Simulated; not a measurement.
**Two states of GdAg**

```yaml
crystal:
  lattice:
    - [3.62180, 3.62180, 0.00000]
    - [0.00000, 3.62180, 3.62180]
    - [3.62180, 0.00000, 3.62180]
  atoms:
    - { symbol: Ag, position: [0.00000, 0.00000, 0.00000] }
    - { symbol: Ag, position: [0.50000, 0.50000, 0.50000] }
    - { symbol: Gd, position: [0.25000, 0.25000, 0.25000] }
    - { symbol: Gd, position: [0.75000, 0.75000, 0.75000] }
```

Level: PBE; 420 eV; 6×6×6 Γ-centred mesh; fermi-dirac occupations (width 0.1 eV); the program, fixed geometry.

State A: Gd3 up, Gd4 up (collinear spin). State B: Gd3 down, Gd4 up (collinear spin).

Question: Compare the two self-consistent states.

Answer: State A is lower by 2.6 meV an atom at zero smearing; in free energy at this smearing B lies +4.4 meV an atom from A.

```
state  free energy (meV/atom)  largest moment in a small sphere (μB)  net moment (μB/cell)  gap on mesh (eV)  pressure (GPa)  largest force (eV/Å)
    A                     0.0                                   7.00                 14.37             metal             3.6                  0.00
    B                     4.4                                   6.95                  0.00             metal             3.9                  0.00
```

Origin: a database entry at a rescaled volume. Caveats: f shells without a U or exact exchange are poorly placed.

Timing: of two timed runs behind this (inputs of 4 atoms), the shorter needed 26 s of wall time and the longer 73 s, on one thread (processor not recorded). The program was a development build.
